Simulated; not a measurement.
Bulk crystal (NbRh) after relaxation:

```cif
data_structure
_symmetry_space_group_name_H-M 'P4/mmm'
_symmetry_Int_Tables_number 123
_cell_length_a 2.8630
_cell_length_b 2.8630
_cell_length_c 3.8736
_cell_angle_alpha 90.000
_cell_angle_beta 90.000
_cell_angle_gamma 90.000
_cell_volume 31.75
loop_
_atom_site_label
_atom_site_type_symbol
_atom_site_symmetry_multiplicity
_atom_site_Wyckoff_symbol
_atom_site_fract_x
_atom_site_fract_y
_atom_site_fract_z
_atom_site_occupancy
Nb1 Nb 1 a 0.00000 0.00000 0.00000 1
Rh1 Rh 1 d 0.50000 0.50000 0.50000 1
```

Miller indices refer to the conventional cell of P4/mmm (No. 123), a = 2.863 Å, b = 2.863 Å, c = 3.874 Å, α = 90.00°, β = 90.00°, γ = 90.00°.

The (001) slab of 6 planes, 9.7 Å thick with 15 Å of vacuum as cut; outer planes Nb (top) and Rh (bottom).

Level of theory: DFT PBE, scalar-relativistic, plane waves, PAW. Settings: cutoff 420 eV, Γ-centred mesh 12×12×1 on the computed 6-atom cell, Gaussian smearing of 0.10 eV; no spin polarisation. A dipole correction removes the field between periodic images along c.

With the atoms at the bulk's places:

For the slab as cut, the surface energy (mean of both faces) is 2.70 J/m². The work function is 4.56 eV (top), 4.43 eV (bottom). The dipole of the slab along +c, per cell is -0.01 e·Å.

(1) What changes when all atoms relax within this surface cell and its symmetry?

Answers

(1) The energy falls by 0.090 J/m² a face, and the largest move is 0.13 Å.

```
Surface energy (mean of both faces)   : 2.61 J/m²
Work function                         : 4.59 eV (top), 4.42 eV (bottom)
Dipole of the slab along +c, per cell : -0.01 e·Å
```

| plane (bottom to top) | atoms | spacing to next, bulk (Å) | relaxed (Å) | change (%) |
| --- | --- | --- | --- | --- |
| 1 | Rh | 1.937 | 1.780 | -8.1 |
| 2 | Nb | 1.937 | 1.954 | +0.9 |
| 3 | Rh | 1.937 | 1.928 | -0.4 |
| 4 | Nb | 1.937 | 1.932 | -0.2 |
| 5 | Rh | 1.937 | 1.895 | -2.2 |
| 6 | Nb |  |  |  |

Wall times, where recorded: PBE single point (2 runs, 2 to 6 atoms), 3.4 to 36 s each; PBE cell relaxation (2 atoms), 47 s; PBE relaxation (6 atoms), 2.6 min. They ran on one thread of Arm Neoverse V1 or Intel Xeon Platinum 8488C (Sapphire Rapids), where recorded. Launch command of the longest: `dft run input.yaml --threads 1 --pin off --max-ram 3072MiB --backend cpu --events-out ev --progress --plain --runs-dir out`. Each time covers all that its run computed. Some hosts were shared with other jobs. The program was a development build.
